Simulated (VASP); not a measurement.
Here is a VASP 6.6.1 calculation.

The input INCAR:

```
PREC     = Accurate       # precision mode
ENCUT    = 520            # plane-wave cutoff, eV
EDIFF    = 1E-8           # SCF threshold, eV
ISMEAR   = -1             # smearing method
SIGMA    = 0.05           # smearing width, eV
LREAL    = F              # projectors in reciprocal space
LASPH    = T              # aspherical terms in the spheres
NELM     = 100            # most SCF steps
ALGO     = Normal         # electronic algorithm
ISIF     = 2              # what is computed and relaxed
LWAVE    = F              # write WAVECAR
LCHARG   = F              # write CHGCAR
GGA      = PE             # functional
LEFG     = T            
NBANDS   = 21             # bands
```

Contents of KPOINTS:

```
regular mesh
0
Gamma
  13 13 10
```

Contents of POSCAR:

```
NbRh
1.0
    2.7567400000      0.0000000000      0.0000000000
    0.0000000000      2.7567400000      0.0000000000
    0.0000000000      0.0000000000      3.8090000000
Nb Rh
1 1
Direct
    0.0000000000      0.0000000000      0.0000000000
    0.5000000000      0.5000000000      0.5000000000
```

Potentials or basis: VASP PAW PBE potentials, release 64 (Nb_sv, Rh_pv).

The run is started by

```sh
$ cat potpaw_PBE.64/Nb_sv/POTCAR potpaw_PBE.64/Rh_pv/POTCAR > POTCAR
$ mpirun -np 1 vasp_std > vasp.out
```

(1) Predict the band gap on the k mesh.

(2) What does it give for the pressure?

## Answers

(1) none (metal or under the smearing width).

(2) 24.7 GPa.

Caveat: so large a pressure means that the cell lies far from this level's equilibrium, or that cutoff or potentials fall short.

The VASP run behind this (2 atoms in its input) took 69 s (wall time) on one MPI rank of Intel Xeon Platinum 8375C (Ice Lake). The host was shared with other jobs.
